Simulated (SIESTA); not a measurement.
## CuPd (Skaergaardite) under changes of volume

One of the cells (13.339 Å³/atom); the others are scaled copies at fixed shape and fractional positions:

```xyz
2
Lattice="2.9880 0.0000 0.0000 0.0000 2.9880 0.0000 0.0000 0.0000 2.9880" Properties=species:S:1:pos:R:3 pbc="T T T"
Pd    1.4940    1.4940    1.4940
Cu    0.0000    0.0000    0.0000
```

| Item | Value |
| --- | --- |
| Program | SIESTA 5.4.2 |
| Functional | LDA |
| Potentials or basis | PseudoDojo 0.4 standard (LDA files) |
| Basis | DZP (energy shift 0.003 Ry; two zetas on semicore shells) |
| Grid cutoff | 800 Ry |
| Energy shift | 0.003 Ry |
| k mesh | 9 × 9 × 9 |
| Occupations | fermi-dirac, width 0.05 eV |
| Spin | no spin polarisation |

```tsv
volume (Å³/atom)	energy over the lowest point (meV/atom)	pressure (GPa)
12.538	0.00	1.6
12.805	1.10	-2.6
13.072	8.72	-6.3
13.339	22.08	-9.6
13.605	40.42	-12.3
13.872	?	?
14.139	89.53	-16.9
```

What does the run at 13.872 Å³/atom give?

Energy over the lowest point 63.07 meV/atom; pressure -14.8 GPa.

Worked out: A Birch-Murnaghan fit of order 3 (a polynomial in V^(-2/3)) to the other rows has its minimum at 12.63 Å³/atom with B0 = V·E''(V) = 204 GPa and B' = 5.5. It gives 63.08 meV/atom at 13.872 Å³/atom, against the run's 63.07, and -dE/dV = -14.8 GPa, against -14.8.

Energies are extrapolated to zero smearing.

Caveats: short orbitals over semicore shells can move pressures by several GPa; the basis of atomic orbitals isn't converged, which shifts pressures, moduli and gaps.

Cost: 7 timed runs behind this (LDA single point; inputs of 2 atoms) took 85 s to 2.3 min of wall time each (median 1.9 min), on one thread of AMD EPYC 7R43 (Zen 3). Launch command of the longest: `siesta < CuPd.fdf > CuPd.out 2>&1`. The hosts were shared with other jobs.
